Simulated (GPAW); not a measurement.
# TiNi (Pm-3m) in GPAW: notebook, part 2 of 2

GPAW 26.7.0.

### Step 3. Single point, PBE, collinear spin, ferromagnetic start

Input file run.py:

```python
from ase.dft.bandgap import bandgap
from ase.io import read, write
from ase.units import GPa
from gpaw import GPAW, PW

atoms = read('TiNi.xyz')
atoms.set_initial_magnetic_moments([1.0, 1.0])

calc = GPAW(mode=PW(600),
            xc='PBE',
            kpts={'size': (9, 9, 9), 'gamma': True},
            occupations={'name': 'methfessel-paxton', 'order': 0, 'width': 0.018000000000000002},
            nbands=27,
            convergence={'density': 1e-05, 'energy': 1e-05},
            maxiter=150,
            txt='gpaw.txt')
atoms.calc = calc
energy = atoms.get_potential_energy()
forces = atoms.get_forces()
stress = atoms.get_stress()
calc.write('gs.gpw')
write('result.traj', atoms)
print(f'Energy: {energy:.6f} eV')
print('Forces (eV/A):')
print(forces.round(4))
print('Stress (GPa):', (stress / GPa).round(3))
print('Moments:', calc.get_magnetic_moments().round(3))
print('Fermi level:', round(calc.get_fermi_level(), 4), 'eV')
print(f'Gap: {bandgap(calc)[0]:.4f} eV, direct: {bandgap(calc, direct=True)[0]:.4f} eV')
```

Input file TiNi.xyz:

```xyz
2
Lattice="2.9880661300 0.0000000000 0.0000000000 0.0000000000 2.9880661300 0.0000000000 0.0000000000 0.0000000000 2.9880661300" Properties=species:S:1:pos:R:3 pbc="T T T"
Ni     0.0000000000      0.0000000000      0.0000000000
Ti     1.4940330650      1.4940330650      1.4940330650
```

Potentials or basis: GPAW PAW data sets (gpaw-data 1.2.1), pw.

Run with:

```
$ OMP_NUM_THREADS=1 python run.py
```

The run converged. Its results:

* Free energy: -14.6756 eV
* Pressure: 4.1 GPa
* Band gap on the k mesh: none (metal or under the smearing width)
* Net moment: 0.35 μB per cell
* Site moments: Ni +0.15; Ti +0.13 μB

Levels at points of the mesh, in eV from the Fermi level:
Spin up:
```csv
k point,band 11,band 12,band 13,band 14,band 15,band 16,band 17,band 18
"(0.00, 0.00, 0.00)",-2.05,-2.05,-2.05,0.37,0.37,2.55,2.55,2.55
```
Spin down:
```csv
k point,band 11,band 12,band 13,band 14,band 15,band 16
"(0.00, 0.00, 0.00)",-1.96,-1.96,-1.96,0.56,0.56,2.68
```

Caveat: the stock nickel data set gives pressures a few GPa off other programs.

### Step 4. Single point, PBE, collinear spin, ferromagnetic start

run.py: that of step 3 with these lines changed.

```diff
@@ -2,6 +2,7 @@
 from ase.io import read, write
-from ase.units import GPa
+from ase.units import Bohr, GPa
 from gpaw import GPAW, PW
+from gpaw.elf import elf_from_dft_calculation
 
-atoms = read('TiNi.xyz')
+atoms = read('POSCAR')
 atoms.set_initial_magnetic_moments([1.0, 1.0])
@@ -11,3 +12,3 @@
             kpts={'size': (9, 9, 9), 'gamma': True},
-            occupations={'name': 'methfessel-paxton', 'order': 0, 'width': 0.018000000000000002},
+            occupations={'name': 'methfessel-paxton', 'order': 0, 'width': 0.019000000000000003},
             nbands=27,
@@ -29 +30,7 @@
 print(f'Gap: {bandgap(calc)[0]:.4f} eV, direct: {bandgap(calc, direct=True)[0]:.4f} eV')
+
+# fields on the real-space grid
+write('density.cube', atoms, data=calc.get_pseudo_density() * Bohr**3)
+write('potential.cube', atoms, data=calc.get_electrostatic_potential())
+write('spin.cube', atoms, data=(calc.get_pseudo_density(spin=0) - calc.get_pseudo_density(spin=1)) * Bohr**3)
+write('elf.cube', atoms, data=elf_from_dft_calculation(calc).data)
```

Input file POSCAR:

```
TiNi
1.0
    2.9880661300      0.0000000000      0.0000000000
    0.0000000000      2.9880661300      0.0000000000
    0.0000000000      0.0000000000      2.9880661300
Ni Ti
1 1
Direct
    0.0000000000      0.0000000000      0.0000000000
    0.5000000000      0.5000000000      0.5000000000
```

Potentials or basis: GPAW PAW data sets (gpaw-data 1.2.1), pw.

Run with:

```
$ OMP_NUM_THREADS=1 python run.py
```

gpaw.txt:

```text
__  _  _
 | _ |_)|_||  |
 |__||  | ||/\| - 26.7.0

Input parameters:
  mode=PW(ecut=600.0),
  convergence={'density': 1e-05, 'energy': 1e-05},
  kpts=MonkhorstPack(size=(9, 9, 9), gamma=True),
  maxiter=150,
  nbands=27,
  occupations=Occupations(name='methfessel-paxton', order=0, width=0.019000000000000003),
  xc=XC(name='PBE')

Diagonalizing LCAO Hamiltonian
Converting LCAO to pw mode
   .------.
  /|      |
 * |      |
 | |  Ti  |
 | .------.
 |/      /
 Ni-----*

Atoms  # Å, Bohr magnetons
|   | symbol |        x |        y |        z |    initial magnetic moments |
|---|--------|----------|----------|----------|-----------------------------|
| 0 |     Ni | 0.000000 | 0.000000 | 0.000000 | ( 0.0000,  0.0000,  1.0000) |
| 1 |     Ti | 1.494033 | 1.494033 | 1.494033 | ( 0.0000,  0.0000,  1.0000) |

Unit cell  # Å
[... 226 lines left out ...]
dipole moment: (-6.155644, -6.155644, -6.155644)  # |e|*Ang

Total magnetic moment: (0.000000, 0.000000, 0.349696)

Local magnetic moments
|        x |        y |        z |
|----------|----------|----------|
| 0.000000 | 0.000000 | 0.145665 |  # Ni   0
| 0.000000 | 0.000000 | 0.129324 |  # Ti   1

Fermi level: 9.417
Eigenvalues  # (at kpt = [0.000, 0.000, 0.000])
| band index |      eig [eV] | occ [0-1] |      eig [eV] | occ [0-1] |
|------------|---------------|-----------|---------------|-----------|
|          0 |       -54.638 |     1.000 |       -54.483 |     1.000 |
|        ... |               |           |               |           |
|          5 |       -23.916 |     1.000 |       -23.774 |     1.000 |
|          6 |       -23.916 |     1.000 |       -23.774 |     1.000 |
|          7 |         1.484 |     1.000 |         1.576 |     1.000 |
|          8 |         5.396 |     1.000 |         5.564 |     1.000 |
|          9 |         5.396 |     1.000 |         5.564 |     1.000 |
|         10 |         7.366 |     1.000 |         7.456 |     1.000 |
[... 8 lines left out ...]
|         19 |        17.979 |     0.000 |        18.073 |     0.000 |
|         20 |        17.979 |     0.000 |        18.073 |     0.000 |
|        ... |               |           |               |           |
|         26 |        30.425 |     0.000 |        30.521 |     0.000 |

No gap
No difference between direct/indirect transitions

Forces  # eV/Ang
|        x |        y |        z |
|----------|----------|----------|
|  0.00000 | -0.00000 |  0.00000 |  # Ni   0
| -0.00000 | -0.00000 | -0.00000 |  # Ti   1

Stress tensor  # eV/Ang^3
|         x |         y |         z |
|-----------|-----------|-----------|
| -0.025497 | -0.000000 |  0.000000 |
| -0.000000 | -0.025497 |  0.000000 |
|  0.000000 |  0.000000 | -0.025497 |

# Writing to gs.gpw (mode='')
```

What came out:

| Quantity | Value |
| --- | --- |
| Free energy | -14.6757 eV |
| Pressure | 4.1 GPa |
| Band gap on the k mesh | none (metal or under the smearing width) |
| Net moment | 0.35 μB per cell |
| Site moments | Ni +0.15; Ti +0.13 μB |

Levels at points of the mesh, in eV from the Fermi level:
Spin up:
```
           k point  band 12  band 13  band 14  band 15  band 16  band 17
(0.00, 0.00, 0.00)    -2.05    -2.05     0.37     0.37     2.55     2.55
```
Spin down:
```tsv
k point	band 11	band 12	band 13	band 14	band 15	band 16
(0.00, 0.00, 0.00)	-1.96	-1.96	-1.96	0.56	0.56	2.68
```

Caveat: the stock nickel data set gives pressures a few GPa off other programs.

### Step 5. Single point, PBE, collinear spin, ferromagnetic start

Input file run.py:

```python
from ase.dft.bandgap import bandgap
from ase.io import read, write
from ase.units import GPa
from gpaw import GPAW, PW

atoms = read('TiNi.xyz')
atoms.set_initial_magnetic_moments([1.0, 1.0])

calc = GPAW(mode=PW(600),
            xc='PBE',
            kpts={'size': (9, 9, 9), 'gamma': True},
            occupations={'name': 'methfessel-paxton', 'order': 0, 'width': 0.02},
            nbands=27,
            convergence={'density': 1e-05, 'energy': 1e-05},
            maxiter=150,
            txt='gpaw.txt')
atoms.calc = calc
energy = atoms.get_potential_energy()
forces = atoms.get_forces()
stress = atoms.get_stress()
calc.write('gs.gpw')
write('result.traj', atoms)
print(f'Energy: {energy:.6f} eV')
print('Forces (eV/A):')
print(forces.round(4))
print('Stress (GPa):', (stress / GPa).round(3))
print('Moments:', calc.get_magnetic_moments().round(3))
print('Fermi level:', round(calc.get_fermi_level(), 4), 'eV')
print(f'Gap: {bandgap(calc)[0]:.4f} eV, direct: {bandgap(calc, direct=True)[0]:.4f} eV')
```

TiNi.xyz is that of step 3.

Run with:

```
$ OMP_NUM_THREADS=1 python run.py
```

Results (log left out):

```yaml
Free_energy: -14.6757 eV
Pressure: 4.1 GPa
Band_gap_on_the_k_mesh: none (metal or under the smearing width)
Net_moment: 0.35 μB per cell
Site_moments: Ni +0.15; Ti +0.13 μB
```

Levels at points of the mesh, in eV from the Fermi level:
Spin up:
```
           k point  band 10  band 11  band 12  band 13  band 14  band 15  band 16  band 17  band 18  band 19
(0.00, 0.00, 0.00)    -4.02    -2.05    -2.05    -2.05     0.37     0.37     2.54     2.54     2.54     8.56
```
Spin down:
| k point | band 9 | band 10 | band 11 | band 12 | band 13 | band 14 | band 15 | band 16 | band 17 | band 18 |
| --- | --- | --- | --- | --- | --- | --- | --- | --- | --- | --- |
| (0.00, 0.00, 0.00) | -3.85 | -3.85 | -1.96 | -1.96 | -1.96 | 0.56 | 0.56 | 2.68 | 2.68 | 2.68 |

Caveat: the stock nickel data set gives pressures a few GPa off other programs.

### Step 6. Summary

| smearing | gap on the mesh (eV) | pressure (GPa) | moment (μB) |
| --- | --- | --- | --- |
| gaussian 0.017 eV | none | 4.1 | 0.35 |
| gaussian 0.018 eV | none | 4.1 | 0.35 |
| gaussian 0.019 eV | none | 4.1 | 0.35 |
| gaussian 0.02 eV | none | 4.1 | 0.35 |

Alike in all rows: task single point; level PBE; potentials or basis GPAW PAW data sets (gpaw-data 1.2.1), pw; spin collinear, ferromagnetic start; cell as given; k mesh 9 × 9 × 9; cutoff (eV) 600.

Every run on the cell as given and a fine mesh finds a metal.

Caveats: the stock nickel data set gives pressures a few GPa off other programs.

Absolute energies hang on the potentials; compare differences alone.
